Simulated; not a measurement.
# Li4Be3As3BrO12 — As-75 NMR of the central transition

Cell: a Materials Project structure (computed, not necessarily an observed phase), atoms as given.

Space group P-43n (No. 218); a = 8.4137 Å.

```csv
site,Wyckoff,site symmetry,x,y,z
Li,8e,.3.,0.1804,0.1804,0.1804
Be,6d,-4..,0.2500,0.0000,0.5000
As,6c,-4..,0.2500,0.5000,0.0000
Br,2a,23.,0.0000,0.0000,0.0000
O,24i,1,0.1441,0.1366,0.4097
```

One atom of each set is listed.

Level of theory: DFT, PBE, plane waves and PAW, scalar-relativistic, 420 eV cutoff, Γ-centred 3×3×3 k-points, Fermi–Dirac smearing 0.02 eV.

As-75 has I = 3/2 and Q = 311.0 mb (Pyykkö 2018); at 35.2 T its Larmor frequency is ν₀ = 257.5 MHz. Only the quadrupole interaction is simulated: positions count from each site's isotropic chemical shift, and J coupling is left out, as are shift anisotropy and dipolar coupling, which fast spinning averages.

Simulated pattern of one As site (fast magic-angle spinning, Gaussian broadening 0.2 kHz):

| offset (kHz) | height |
| --- | --- |
| -5.369 | 0 |
| -5.211 | 1 |
| -5.053 | 4 |
| -4.895 | 5 |
| -4.737 | 5 |
| -4.579 | 5 |
| -4.421 | 5 |
| -4.263 | 5 |
| -4.104 | 6 |
| -3.946 | 6 |
| -3.788 | 6 |
| -3.630 | 6 |
| -3.472 | 8 |
| -3.314 | 36 |
| -3.156 | 79 |
| -2.998 | 59 |
| -2.840 | 46 |
| -2.681 | 41 |
| -2.523 | 38 |
| -2.365 | 37 |
| -2.207 | 36 |
| -2.049 | 36 |
| -1.891 | 37 |
| -1.733 | 38 |
| -1.575 | 40 |
| -1.417 | 43 |
| -1.258 | 47 |
| -1.100 | 56 |
| -0.942 | 79 |
| -0.784 | 100 |
| -0.626 | 29 |
| -0.468 | 1 |

**Question.** Which |C_Q| and η does the pattern imply?

**Answer.** The pattern spans 4.43 kHz before broadening and its centre of gravity is at -2.07 kHz, which fixes P_Q; the places of the horns and steps fix η. That gives P_Q = 4.61 MHz, |C_Q| = 4.61 MHz and η = 0.00. The sign of C_Q can't be read from the pattern.

An axis of threefold or higher order runs through As, so V_zz lies along it and η is zero.

The largest force is 0.4 eV/Å, so the atoms aren't at the calculated equilibrium and relaxing them would move these values.

The run behind this (46 atoms in its input) took 73 s on one thread of Arm Neoverse V2. The command was `dft run input.yaml --threads 1 --pin off --max-ram 2560MiB --backend cpu --events-out ev --progress --plain --runs-dir out`. The host was shared, so the time is rough. The program was a development build.
